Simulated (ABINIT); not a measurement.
HfPd:

```xyz
2
Lattice="3.3056 0.0000 0.0000 0.0000 3.3056 0.0000 0.0000 0.0000 3.3056" Properties=species:S:1:pos:R:3 pbc="T T T"
Hf    0.0000    0.0000    0.0000
Pd    1.6528    1.6528    1.6528
```

The cell comes from a database or a generator and needn't be the stable form of this composition.

Base run:

* Program: ABINIT 10.8.3 (patched build)
* Functional: SOGGA
* Potentials or basis: JTH PAW PBE v2.0
* Cutoff: 599 eV
* k mesh: 8 × 8 × 8
* Occupations: fermi-dirac, width 0.05 eV
* Spin: no spin polarisation

Its results: band gap on the k mesh none (metal or under the smearing width); pressure -4.5 GPa.

Question: After a change of settings the same cell gave: band gap on the k mesh none (metal or under the smearing width); pressure 3.0 GPa. Which change was it?
A. functional from SOGGA to PBEsol; k mesh from 8 × 8 × 8 to 10 × 10 × 10
B. functional from SOGGA to RPBE
C. functional from SOGGA to PBEsol
D. functional from SOGGA to BP86

Answer: D.

Caveats: the PAW data sets were made with another functional, which shifts forces and pressure a little; spin-orbit coupling is left out, which moves the levels of the heavy elements.

Wall-clock times with 2 atoms in the input: PBEsol single point, 95 s; RPBE band structure, 1.9 min; SOGGA band structure, 2 min; PBEsol band structure, 2 min; BP86 band structure, 2 min. They ran on one thread of Arm Neoverse V1. Launch command: `abinit run.abi > log 2>&1`. The times give a sense of scale, and aren't a controlled comparison. The hosts were shared with other jobs.
